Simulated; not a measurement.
What is wrong with this input? (CdHgTe₂)

Intended: CdHgTe₂, PBE, plane waves and PAW. The input:

```yaml
crystal:
  lattice:
    - [2.3236307016, 1.341548811, 7.5833531998]
    - [-2.3236307016, 1.341548811, 7.5833531998]
    - [0.0, -2.6830976221, 7.5833531998]
  atoms:
    - { symbol: Cd, position: [0.99982653, 0.99982653, 0.99982653] }
    - { symbol: Hg, position: [0.50000908, 0.50000908, 0.50000908] }
    - { symbol: Te, position: [0.12481884, 0.12481884, 0.12481884] }
    - { symbol: Te, position: [0.62534555, 0.62534555, 0.62534555] }
basis:
  ecutwfc: 420
kpoints:
  mp_grid: { grid: [12, 12, 12] }
hamiltonian:
  xc: pbe
scf:
  occupations: { method: gaussian, width: 0.1 }
  n_extra_bands: 0
output:
  forces: true
  stress: true
  eigenvalues: true
```

Command:

```bash
dft run input.yaml --threads 1 --pin off --max-ram 2560MiB --backend cpu --events-out ev --progress --plain --runs-dir out
```

Output, shortened:

```text
Error: inconsistent input (scf.n_extra_bands, scf.occupations.method): n_bands = 36 leaves no empty band above the 36 bands per channel that the deck's 72 electrons occupy, and the occupations search for the Fermi level (a smearing at a finite width, or tetrahedra): a level found among occupied bands alone can fill a metal as an insulator …
```

Question: Which fault does the input hold?
A. Starting moments far too small
B. A relaxation cut at too few steps
C. Plain mixing at a large step in a long cell
D. No empty bands beside a smearing
E. One k-point for a metal

Answer: D. A smearing spreads electrons over states above the Fermi level, and these must be among the bands solved. The cure is more bands.

Fix:

```diff
 scf:
-  n_extra_bands: 0
```

Result of the mended run: a largest force of 0.023 eV/Å, no gap.

The mended run took 89 s on 1 thread of Intel(R) Xeon(R) Platinum 8488C (Sapphire Rapids), on a shared host, peak memory 1 GiB.

The bands only touch here, so at this level the crystal is a zero-gap semiconductor or semimetal, not an ordinary metal; spin–orbit coupling, left out, can open or move such a gap.